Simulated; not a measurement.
All numbers below come from DFT PBE, scalar-relativistic, plane waves, PAW. All cells share a 420 eV cutoff and Γ-centred k meshes spaced about 0.3 Å⁻¹ or finer (0.25 for metals, 2π included). No spin polarisation.

A search over trial structures of ZrSi2 gave this relaxed cell.

```
Zr Si
1.0
     1.84852   -7.39923    0.00000
     1.84852    7.39923    0.00000
     0.00000    0.00000    3.68553
Zr Si
2 4
Direct
  0.60535 0.39465 0.75000
  0.39465 0.60535 0.25000
  0.94700 0.05300 0.75000
  0.05300 0.94700 0.25000
  0.24998 0.75002 0.75000
  0.75002 0.24998 0.25000
```

Q: Is it a true minimum?

A: As far as tested, yes. The phonons on a 2×2×2 q mesh of the computed 6-atom cell show no imaginary mode. (Phonon run: 8×8×8 k mesh, Gaussian smearing of 0.10 eV.) After random moves of the atoms it relaxes back. The optical modes at Γ run from 144 to 431 cm⁻¹. Zr has 10 Si at 2.72–2.98 Å; around Si on its first site lie 2 Si at 2.42 Å, 4 Zr at 2.72 Å and 2 Zr at 2.98 Å; Si on its second site has 4 Si at 2.61 Å and 4 Zr at 2.82–2.83 Å. It has the structure into which a cell as deposited in COD relaxes.

Phonons of metals hang on the k mesh and the smearing.

Wall-clock times, where recorded: PBE cell relaxation (3 runs, 6 atoms), 76 to 83 s each on one thread; PBE phonon run, 12 min on 3 threads. They ran on Arm Neoverse V2. The times give a sense of scale, and aren't a controlled comparison. The hosts were shared, so the times are rough. The program was a development build.
